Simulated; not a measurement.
# TiAl2: how settings move the results

Aim, for TiAl2: sweep the k-point mesh on the displaced cell.

Computed with an electronic-structure code (DFT PBE, scalar-relativistic, plane waves, PAW, unless a step's input says otherwise).

2 further runs of the same task are left out: 1 for a broken database entry, 1 set aside as unsound or not needed.

### Step 1. The structure to begin with

Symmetry: Cmmm, No. 65, orthorhombic system. The conventional cell has a = 3.959 Å, b = 12.094 Å, c = 4.032 Å, α = 90.00°, β = 90.00°, γ = 90.00°. Around Ti (site symmetry m2m) lie 10 Al at 2.68 to 2.92 Å. Al (site symmetry mmm) has 4 Ti at 2.68 Å and 8 Al at 2.83 to 2.93 Å as nearest neighbours. Al (site symmetry m2m) is surrounded by 6 Al at 2.67 to 2.93 Å and 6 Ti at 2.84 to 2.92 Å. Al (site symmetry mmm) has 4 Ti at 2.70 Å and 8 Al at 2.83 to 2.91 Å as nearest neighbours.

Coordinates:

```
Ti Al
1.0
     1.97955   -6.04720    0.00000
     1.97955    6.04720    0.00000
     0.00000    0.00000    4.03150
Ti Al
2 4
Direct
  0.64900 0.35100 0.00000
  0.35100 0.64900 0.00000
  0.00000 0.00000 0.00000
  0.82400 0.17600 0.50000
  0.17600 0.82400 0.50000
  0.50000 0.50000 0.50000
```

Source of the structure: the Crystallography Open Database. It is taken as it stands there.

### Step 2. The base input

input.yaml

```yaml
crystal:
  lattice:
    - [1.97955, -6.0472, 0.0]
    - [1.97955, 6.0472, 0.0]
    - [0.0, 0.0, 4.0315]
  atoms:
    - { symbol: Ti, position: [0.649, 0.351, 0.0] }
    - { symbol: Ti, position: [0.351, 0.649, 0.0] }
    - { symbol: Al, position: [0.0, 0.0, 0.0] }
    - { symbol: Al, position: [0.824, 0.176, 0.5] }
    - { symbol: Al, position: [0.176, 0.824, 0.5] }
    - { symbol: Al, position: [0.5, 0.5, 0.5] }
basis:
  ecutwfc: 420
kpoints:
  mp_grid: { grid: [10, 10, 10] }
hamiltonian:
  xc: pbe
scf:
  occupations: { method: gaussian, width: 0.1 }
output:
  forces: true
  stress: true
  eigenvalues: true
  populations: true
```

Its results, from an earlier run: -1191.9700 eV/atom at zero smearing, pressure -0.07 GPa, largest force 0.887 eV/Å, no gap on the mesh, in 6 SCF cycles and 49 s.

The runs on the displaced cell use a copy made earlier, with the atoms moved and the axes strained (about 1 %) at random, so that forces and shear stress do not vanish.

### Step 3. K-point mesh on the displaced cell set to 1×1×1

input.yaml

```yaml
crystal:
  lattice:
    - [1.9867915778, -5.9691929361, 0.0021354797]
    - [2.0411216255, 5.9869778689, 0.0550771964]
    - [0.0582589234, 0.0176473848, 4.1238670175]
  atoms:
    - { symbol: Ti, position: [0.6530810729, 0.3572978994, 0.0026407882] }
    - { symbol: Ti, position: [0.3501598926, 0.6465156491, 0.0070038384] }
    - { symbol: Al, position: [0.0092213345, 0.0099272757, 0.0186379063] }
    - { symbol: Al, position: [0.8202782781, 0.1715917735, 0.5079580568] }
    - { symbol: Al, position: [0.1578646697, 0.828038212, 0.505996705] }
    - { symbol: Al, position: [0.4933251039, 0.4923950543, 0.4865820119] }
basis:
  ecutwfc: 420
kpoints:
  mp_grid: { grid: [1, 1, 1] }
hamiltonian:
  xc: pbe
scf:
  occupations: { method: gaussian, width: 0.1 }
output:
  forces: true
  stress: true
  eigenvalues: true
```

Launch:

```
$ dft run input.yaml --threads 1 --pin off --max-ram 2560MiB --backend cpu --events-out ev --progress --plain --runs-dir out
```

Log, shortened:

```text
Warning: RAYON_NUM_THREADS=1 ignored (pool sized by the plan → 1); use --threads N
[...]
Pseudopotentials: kind: paw
Pseudopotential: Ti, paw, valence charge 12, recommended cutoff 420 eV (normal), Ti.paw
Pseudopotential: Al, paw, valence charge 3, recommended cutoff 420 eV (normal), Al.paw
Functional definition: PBE
[...]
Crystal: 6 atoms, lattice volume = 99.276 Å³
Basis set: ecut = 420 eV, 1945 PW (Γ), exchange–correlation on 90×90×60 points (8 copies of the dense FFT grid, shifted against one another)
Bands: 24, of which v1, the nominal top of the filled ones, is band 18 counted from 1 (17 counted from 0)
Symmetry: 1 space group operations
Space group: P1 (ITA 1), of the structure as read, at distance tolerance 4.6e-5 Å
k-points: 1
[...]
SCF iter   1: F=—  HF=-7146.521470 eV  |F-HF|=—  |Δ(HF+E_count)|=         —  Δρ=3.89e-2  dr2=1.15e0  ethr=1.77e-3  ⟨swp⟩=6.0  Hψ=121  notcnv=0
[...]
SCF iter   7: F=-7146.426033 eV  HF=-7146.426033 eV  |F-HF|=2.85e-8  |Δ(HF+E_count)|=   1.22e-7  Δρ=8.27e-6  dr2=5.79e-8  ethr=2.78e-10  ⟨swp⟩=6.0  Hψ=94  notcnv=0
[...]
SCF converged after 7 iterations
Free energy (F): -7146.426033 eV
[...]
E sigma→0 (E₀):  -7146.426033 eV
Fermi energy:    9.911766 eV
[...]
--- Forces (eV/Å), atoms counted from 1 ---
  atom   1  Ti    -0.22005371     1.89686907     0.07288969
  atom   2  Ti     0.15292379    -1.67379799    -0.32721497
  atom   3  Al    -0.24369427    -0.11274533    -0.32060048
  atom   4  Al     0.09028582     1.86224445    -0.06859182
  atom   5  Al     0.14007658    -2.05083751    -0.03153330
  atom   6  Al     0.08044163     0.07829931     0.67508242
[...]
--- Stress (GPa, compression-positive) ---
       16.839457      -1.021092      -4.349158
       -1.021091     -24.081442      -1.121728
       -4.349158      -1.121727       3.307470
  P = ⅓ Tr σ = -1.3115 GPa (-13.115 kbar)
--- Band table (eV) ---
  k-point 0: bands = ["-46.8008", "-46.7487", "-23.2416", "-23.1971", "-23.0943", "-23.0284", "-22.9841", "-22.8543", "-0.0580", "3.9400", "4.2596", "7.3895", "7.7406", "8.0014", "8.1905", "9.1329", "9.3168", "9.4812", "10.3424", "10.4889", "10.6746", "10.7097", "11.6020"]
```

Run time: 2.4 s. Hardware: 1 thread of Intel Xeon at 2.50GHz (Skylake/Cascade Lake), shared host; peak memory 0.33 GiB.

Result: -1191.0710 eV/atom at zero smearing, pressure -1.31 GPa, largest force 2.056 eV/Å and a gap of 0.86 eV on the mesh.

### Step 4. K-point mesh on the displaced cell: 2×2×2

Edit input.yaml of step 3 so:

```diff
@@ -15,3 +15,3 @@
 kpoints:
-  mp_grid: { grid: [1, 1, 1] }
+  mp_grid: { grid: [2, 2, 2] }
 hamiltonian:
```

Launch:

```
$ dft run input.yaml --threads 1 --pin off --max-ram 2560MiB --backend cpu --events-out ev --progress --plain --runs-dir out
```

Log, shortened:

```text
Warning: RAYON_NUM_THREADS=1 ignored (pool sized by the plan → 1); use --threads N
[...]
[... 4 set-up lines as earlier in the session ...]
[...]
Crystal: 6 atoms, lattice volume = 99.276 Å³
Basis set: ecut = 420 eV, 1945 PW (Γ), exchange–correlation on 90×90×60 points (8 copies of the dense FFT grid, shifted against one another)
Bands: 24, of which v1, the nominal top of the filled ones, is band 18 counted from 1 (17 counted from 0)
[... 2 set-up lines as earlier in the session ...]
k-points: 8
[...]
SCF iter   1: F=—  HF=-7151.186206 eV  |F-HF|=—  |Δ(HF+E_count)|=         —  Δρ=4.49e-3  dr2=2.47e-2  ethr=1.77e-3  ⟨swp⟩=6.0  Hψ=925  notcnv=0
[...]
SCF iter   6: F=-7151.180833 eV  HF=-7151.180833 eV  |F-HF|=2.09e-8  |Δ(HF+E_count)|=   2.07e-7  Δρ=7.87e-6  dr2=6.17e-8  ethr=2.78e-10  ⟨swp⟩=3.5  Hψ=759  notcnv=0
[...]
SCF converged after 6 iterations
Free energy (F): -7151.180833 eV
[...]
E sigma→0 (E₀):  -7151.175919 eV
Entropy (-TS):   -0.009829 eV (-1.638 meV/atom)
Fermi energy:    9.847788 eV
[...]
--- Forces (eV/Å), atoms counted from 1 ---
  atom   1  Ti    -0.12716803    -0.54110523    -0.00958701
  atom   2  Ti     0.06953202     0.84163057    -0.28934529
  atom   3  Al    -0.33020953     0.10603651    -0.45820943
  atom   4  Al     0.04083518     0.25485851    -0.04248552
  atom   5  Al     0.20047769    -0.88439105    -0.00768559
  atom   6  Al     0.14653657     0.22296789     0.80731376
[...]
--- Stress (GPa, compression-positive) ---
       -2.886319      -0.612542      -1.234192
       -0.612542       2.458235      -1.012231
       -1.234192      -1.012231      -6.450022
  P = ⅓ Tr σ = -2.2927 GPa (-22.927 kbar)
--- Band table (eV; the first three rows and the last of 8) ---
[... band rows left out ...]
[...]
```

Run time: 3.8 s. Hardware: 1 thread of Intel Xeon at 2.50GHz (Skylake/Cascade Lake), shared host; peak memory 0.37 GiB.

This run gives -1191.8627 eV/atom at zero smearing, pressure -2.29 GPa, largest force 0.907 eV/Å and no gap on the mesh.

### Step 5. K-point mesh on the displaced cell: 4×4×2

Edit input.yaml of step 4 so:

```diff
@@ -15,3 +15,3 @@
 kpoints:
-  mp_grid: { grid: [2, 2, 2] }
+  mp_grid: { grid: [4, 4, 2] }
 hamiltonian:
```

Launch:

```
$ dft run input.yaml --threads 1 --pin off --max-ram 2560MiB --backend cpu --events-out ev --progress --plain --runs-dir out
```

Log, shortened:

```text
Warning: RAYON_NUM_THREADS=1 ignored (pool sized by the plan → 1); use --threads N
[...]
[... 4 set-up lines as earlier in the session ...]
[...]
Crystal: 6 atoms, lattice volume = 99.276 Å³
Basis set: ecut = 420 eV, 1945 PW (Γ), exchange–correlation on 90×90×60 points (8 copies of the dense FFT grid, shifted against one another)
Bands: 24, of which v1, the nominal top of the filled ones, is band 18 counted from 1 (17 counted from 0)
[... 2 set-up lines as earlier in the session ...]
k-points: 20 of 32 (time reversal used)
[...]
SCF iter   1: F=—  HF=-7151.431936 eV  |F-HF|=—  |Δ(HF+E_count)|=         —  Δρ=3.64e-3  dr2=1.33e-2  ethr=1.77e-3  ⟨swp⟩=6.0  Hψ=2394  notcnv=0
[...]
SCF iter   6: F=-7151.429626 eV  HF=-7151.429626 eV  |F-HF|=2.19e-8  |Δ(HF+E_count)|=   9.67e-8  Δρ=8.52e-6  dr2=5.80e-8  ethr=2.78e-10  ⟨swp⟩=7.9  Hψ=2038  notcnv=0
[...]
SCF converged after 6 iterations
Free energy (F): -7151.429626 eV
[...]
E sigma→0 (E₀):  -7151.420722 eV
Entropy (-TS):   -0.017808 eV (-2.968 meV/atom)
Fermi energy:    9.685885 eV
[...]
--- Forces (eV/Å), atoms counted from 1 ---
  atom   1  Ti    -0.14251159    -0.98754358    -0.05472149
  atom   2  Ti     0.10677474     1.27155406    -0.27756871
  atom   3  Al    -0.33786630     0.09711473    -0.42296351
  atom   4  Al     0.04235321     0.16063232    -0.06678308
  atom   5  Al     0.18848255    -0.76523168    -0.00835312
  atom   6  Al     0.14278418     0.22346247     0.83037646
[...]
--- Stress (GPa, compression-positive) ---
       -4.050267      -0.495548      -1.563994
       -0.495548       0.240499      -0.892397
       -1.563994      -0.892397      -3.438652
  P = ⅓ Tr σ = -2.4161 GPa (-24.161 kbar)
--- Band table (eV; the first three rows and the last of 20) ---
[... band rows left out ...]
[...]
```

Wall time 8.1 s (1 thread of Intel Xeon at 2.50GHz (Skylake/Cascade Lake), shared host); peak memory 0.36 GiB.

Result: -1191.9035 eV/atom at zero smearing, pressure -2.42 GPa, largest force 1.306 eV/Å and no gap on the mesh.

### Step 6. K-point mesh on the displaced cell set to 4×4×4

Edit input.yaml of step 5 so:

```diff
@@ -15,3 +15,3 @@
 kpoints:
-  mp_grid: { grid: [4, 4, 2] }
+  mp_grid: { grid: [4, 4, 4] }
 hamiltonian:
```

Launch:

```
$ dft run input.yaml --threads 1 --pin off --max-ram 2560MiB --backend cpu --events-out ev --progress --plain --runs-dir out
```

Log, shortened:

```text
Warning: RAYON_NUM_THREADS=1 ignored (pool sized by the plan → 1); use --threads N
[...]
[... 4 set-up lines as earlier in the session ...]
[...]
Crystal: 6 atoms, lattice volume = 99.276 Å³
Basis set: ecut = 420 eV, 1945 PW (Γ), exchange–correlation on 90×90×60 points (8 copies of the dense FFT grid, shifted against one another)
Bands: 24, of which v1, the nominal top of the filled ones, is band 18 counted from 1 (17 counted from 0)
[... 2 set-up lines as earlier in the session ...]
k-points: 36 of 64 (time reversal used)
[...]
SCF iter   1: F=—  HF=-7151.590916 eV  |F-HF|=—  |Δ(HF+E_count)|=         —  Δρ=2.26e-3  dr2=5.65e-3  ethr=1.77e-3  ⟨swp⟩=6.2  Hψ=4378  notcnv=0
[...]
SCF iter   6: F=-7151.590026 eV  HF=-7151.590026 eV  |F-HF|=4.33e-9  |Δ(HF+E_count)|=   5.13e-9  Δρ=4.67e-6  dr2=1.86e-8  ethr=2.78e-10  ⟨swp⟩=7.8  Hψ=3421  notcnv=0
[...]
SCF converged after 6 iterations
Free energy (F): -7151.590026 eV
[...]
E sigma→0 (E₀):  -7151.584786 eV
Entropy (-TS):   -0.010482 eV (-1.747 meV/atom)
Fermi energy:    9.762685 eV
[...]
--- Forces (eV/Å), atoms counted from 1 ---
  atom   1  Ti    -0.11593798    -1.01940135    -0.05349282
  atom   2  Ti     0.09792573     1.28521302    -0.29811562
  atom   3  Al    -0.34813748     0.10013784    -0.42661316
  atom   4  Al     0.04228172     0.13416793    -0.05449275
  atom   5  Al     0.18109740    -0.70759578    -0.00084729
  atom   6  Al     0.14276927     0.20747298     0.83356140
[...]
--- Stress (GPa, compression-positive) ---
       -3.268882      -0.566938      -1.922820
       -0.566938       1.069613      -0.936885
       -1.922820      -0.936885      -4.913231
  P = ⅓ Tr σ = -2.3708 GPa (-23.708 kbar)
--- Band table (eV; the first three rows and the last of 36) ---
[... band rows left out ...]
[...]
```

It took 14 s on 1 thread of Intel Xeon at 2.50GHz (Skylake/Cascade Lake), shared host; peak memory 0.38 GiB.

Read-out: -1191.9308 eV/atom at zero smearing, pressure -2.37 GPa, largest force 1.323 eV/Å and no gap on the mesh.

### Step 7. K-point mesh on the displaced cell: 6×6×6

Edit input.yaml of step 6 so:

```diff
@@ -15,3 +15,3 @@
 kpoints:
-  mp_grid: { grid: [4, 4, 4] }
+  mp_grid: { grid: [6, 6, 6] }
 hamiltonian:
```

Launch:

```
$ dft run input.yaml --threads 1 --pin off --max-ram 2560MiB --backend cpu --events-out ev --progress --plain --runs-dir out
```

Log, shortened:

```text
Warning: RAYON_NUM_THREADS=1 ignored (pool sized by the plan → 1); use --threads N
[...]
[... 4 set-up lines as earlier in the session ...]
[...]
Crystal: 6 atoms, lattice volume = 99.276 Å³
Basis set: ecut = 420 eV, 1945 PW (Γ), exchange–correlation on 90×90×60 points (8 copies of the dense FFT grid, shifted against one another)
Bands: 24, of which v1, the nominal top of the filled ones, is band 18 counted from 1 (17 counted from 0)
[... 2 set-up lines as earlier in the session ...]
k-points: 112 of 216 (time reversal used)
[...]
SCF iter   1: F=—  HF=-7151.603045 eV  |F-HF|=—  |Δ(HF+E_count)|=         —  Δρ=2.94e-3  dr2=6.16e-3  ethr=1.77e-3  ⟨swp⟩=6.2  Hψ=13579  notcnv=0
[...]
SCF iter   6: F=-7151.602403 eV  HF=-7151.602403 eV  |F-HF|=5.73e-9  |Δ(HF+E_count)|=   4.24e-8  Δρ=4.38e-6  dr2=1.86e-8  ethr=2.78e-10  ⟨swp⟩=7.6  Hψ=10936  notcnv=0
[...]
SCF converged after 6 iterations
Free energy (F): -7151.602403 eV
[...]
E sigma→0 (E₀):  -7151.593564 eV
Entropy (-TS):   -0.017678 eV (-2.946 meV/atom)
Fermi energy:    9.789638 eV
[...]
--- Forces (eV/Å), atoms counted from 1 ---
  atom   1  Ti    -0.09087839    -0.93456134    -0.03653244
  atom   2  Ti     0.07042459     1.20088939    -0.29240601
  atom   3  Al    -0.34746666     0.11347617    -0.44507616
  atom   4  Al     0.04787876     0.07388865    -0.05154120
  atom   5  Al     0.17763616    -0.66605968    -0.00209535
  atom   6  Al     0.14240781     0.21235807     0.82764679
[...]
--- Stress (GPa, compression-positive) ---
       -3.781264      -0.535113      -1.904246
       -0.535113       1.471784      -0.948988
       -1.904245      -0.948987      -4.845262
  P = ⅓ Tr σ = -2.3849 GPa (-23.849 kbar)
--- Band table (eV; the first three rows and the last of 112) ---
[... band rows left out ...]
[...]
```

Wall time 42 s (1 thread of Intel Xeon at 2.50GHz (Skylake/Cascade Lake), shared host); peak memory 0.51 GiB.

Result: -1191.9323 eV/atom at zero smearing, pressure -2.38 GPa, largest force 1.238 eV/Å and no gap on the mesh.

### Step 8. What the k-point mesh on the displaced cell changes

Energies are per atom, extrapolated to zero smearing, and count from the run at 8×8×8. Pressure is positive in compression.

```
 mesh  ΔE (meV/atom)  pressure (GPa)  largest change of a force component (eV/Å)  gap on the mesh (eV)  irreducible points  SCF cycles  CPU time
1×1×1            862           -1.31                                       2.902                 0.861                   1           7     2.3 s
2×2×2           70.8           -2.29                                       0.420                  none                   8           6     3.7 s
4×4×2           30.0           -2.42                                       0.103                  none                  20           6       8 s
4×4×4           2.63           -2.37                                       0.071                  none                  36           6      14 s
6×6×6           1.16           -2.38                                       0.027                  none                 112           6      42 s
8×8×8           0.00           -2.40                                       0.000                  none                 260           6      96 s
```

Times: CPU seconds on a shared machine, a rough guide.

### Step 9. What came out

| quantity | value |
| --- | --- |
| k-point mesh on the displaced cell: within 10 and 1 meV/atom of 8×8×8 from | 4×4×4; none of the others |

What this shows: The energy still moves by 1.16 meV/atom between the last two values of the k-point mesh on the displaced cell, so 1 meV/atom is not shown to be reached. The gaps on the coarsest meshes are artefacts of sampling: the crystal is a metal on the dense ones. The energy moves one way along this series, and a metal needs dense meshes to resolve its Fermi surface. Forces come within 0.01 eV/Å only at the reference itself. The listed cell is far from this method's equilibrium (-0.1 GPa, forces up to 0.89 eV/Å), so its values are not those of the relaxed crystal.
